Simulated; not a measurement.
Input and command of a calculation (plane waves; scalar-relativistic PAW potentials unless the input names others):

```yaml
crystal:
  lattice:
    - [2.741609349, 0.0, 0.0]
    - [-1.3708046745, 2.3743033435, 0.0]
    - [0.0, 0.0, 13.3773497084]
  atoms:
    - { symbol: Rh, position: [0.6666666667, 0.3333333333, 0.8333333333] }
    - { symbol: Rh, position: [0.3333333333, 0.6666666667, 0.1666666667] }
    - { symbol: Rh, position: [0.0, 0.0, 0.5] }
    - { symbol: Pt, position: [0.0, 0.0, 0.0] }
    - { symbol: Pt, position: [0.6666666667, 0.3333333333, 0.3333333333] }
    - { symbol: Pt, position: [0.3333333333, 0.6666666667, 0.6666666667] }
basis:
  ecutwfc: 500
kpoints:
  mp_grid: { grid: [15, 15, 4], kspacing: 0.3 }
hamiltonian:
  xc: r2scan
scf:
  occupations: { method: gaussian, width: 0.1 }
  max_iter: 80
output:
  forces: true
  eigenvalues: true
  stress: true
```

```bash
dft run input.yaml --threads 1 --pin off --max-ram 1331MiB --backend cpu --events-out ev --progress --plain --runs-dir out
```

Task: Will this input run?

Result: The program refuses it, because of a mesh typed together with a spacing (kpoints.mp_grid.kspacing: not typed → 0.3). Without that key it is accepted.

Abridged log:
```
Error: invalid value for `kpoints.mp_grid.kspacing`: mutually exclusive with `grid` — set one or the other
```